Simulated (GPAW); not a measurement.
TiTe2:

```
CELL_PARAMETERS angstrom
3.77700 0.00000 0.00000
-1.88850 3.27098 0.00000
0.00000 0.00000 6.49800
ATOMIC_POSITIONS crystal
Te 0.33333 0.66667 0.73720
Te 0.66667 0.33333 0.26280
Ti 0.00000 0.00000 0.00000
```

```yaml
Program: GPAW 26.7.0
Task: relaxation of cell and atoms
Functional: PBEsol
Dispersion: D3
Potentials_or_basis: PAW data sets generated in the run's folder for this functional
Cutoff: 600 eV
Basis: pw
k_mesh: 7 × 7 × 4
Occupations: fermi-dirac, width 0.05 eV
Spin: no spin polarisation
```

At the start: pressure -3.5 GPa; volume 26.76 Å³/atom.

Problem. Where does the relaxation end?

Solution. Over 9 steps the energy falls by 22.6 meV/atom and the volume is 24.41 Å³/atom (-8.8 %); space group P-3m1 (No. 164, to 0.05 Å).

Step by step:
```tsv
step	energy change (eV)	largest force (eV/Å)	pressure (GPa)	volume (Å³)
1	0.0000	0.1328	-3.49	80.28
2	-0.0130	0.0444	-2.94	79.61
3	-0.0398	0.3661	-0.17	76.44
4	-0.0429	0.3492	-0.14	76.20
5	-0.0629	0.0156	0.19	72.88
6	-0.0644	0.0109	-0.03	73.39
7	-0.0648	0.0128	-0.05	73.43
8	-0.0680	0.0140	-0.12	73.43
9	-0.0679	0.0038	-0.04	73.23
```

Final structure:
```cif
data_structure
_symmetry_space_group_name_H-M 'P 1'
_symmetry_Int_Tables_number 1
_cell_length_a 3.6838
_cell_length_b 3.6838
_cell_length_c 6.2316
_cell_angle_alpha 90.000
_cell_angle_beta 90.000
_cell_angle_gamma 120.000
_cell_volume 73.23
loop_
_atom_site_label
_atom_site_type_symbol
_atom_site_fract_x
_atom_site_fract_y
_atom_site_fract_z
_atom_site_occupancy
Te1 Te 0.33333 0.66667 0.72552 1
Te2 Te 0.66667 0.33333 0.27448 1
Ti1 Ti 0.00000 0.00000 0.00000 1
```

Caveat: the real-space grid changes only in steps as the cell moves.

Run time: the PBEsol+D3 cell relaxation behind this (3 atoms in its input) needed 4.1 min of wall time on one thread of Intel Xeon Platinum 8488C (Sapphire Rapids). The host was shared with other jobs, which can slow a run.
